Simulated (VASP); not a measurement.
GaAs:

```
CELL_PARAMETERS angstrom
2.67506 0.00000 0.00000
0.00000 5.26948 0.00000
0.00000 0.00000 2.82210
ATOMIC_POSITIONS crystal
As 0.00000 0.00000 0.00061
Ga 0.00000 0.50000 0.64939
```

Measurements of this composition are mostly on another form, of space group No. 216.

```yaml
Program: VASP 6.6.1
Task: single point
Functional: PBE
Potentials_or_basis: VASP PAW PBE potentials, release 64 (As, Ga_d)
Cutoff: 520 eV
k_mesh: 10 × 5 × 9
Occupations: fermi-dirac, width 0.05 eV
Spin: no spin polarisation
```

On this cell: pressure 0.1 GPa; largest force 0.059 eV/Å; band gap on the k mesh none (metal or under the smearing width).

The same run follows on a disturbed copy (atoms moved at random, drawn with an rms of 0.05 Å):

```
CELL_PARAMETERS angstrom
2.67506 0.00000 0.00000
0.00000 5.26948 0.00000
0.00000 0.00000 2.82210
ATOMIC_POSITIONS crystal
As 0.99982 0.00638 0.99625
Ga 0.97303 0.50169 0.64582
```

What does the disturbed cell give?

The energy (extrapolated to zero smearing) moves by +0.7 meV/atom; pressure 0.1 GPa; largest force 0.081 eV/Å; band gap on the k mesh none (metal or under the smearing width).

Forces on the atoms (eV/Å):
```
As  -0.025 -0.051 -0.058
Ga   0.025  0.051  0.058
```

Stress tensor (GPa, compression positive):
```
-1.26  0.00  0.01
 0.00  0.85 -0.08
 0.01 -0.08  0.72
```

Timing: of two timed runs behind this (PBE single point; inputs of 2 atoms), the shorter needed 18 s of wall time and the longer 41 s, on one MPI rank of Intel Xeon 6975P-C (Granite Rapids). Launch command: `mpirun -np 1 vasp_std > vasp.out`. The hosts were shared, so the times are rough.
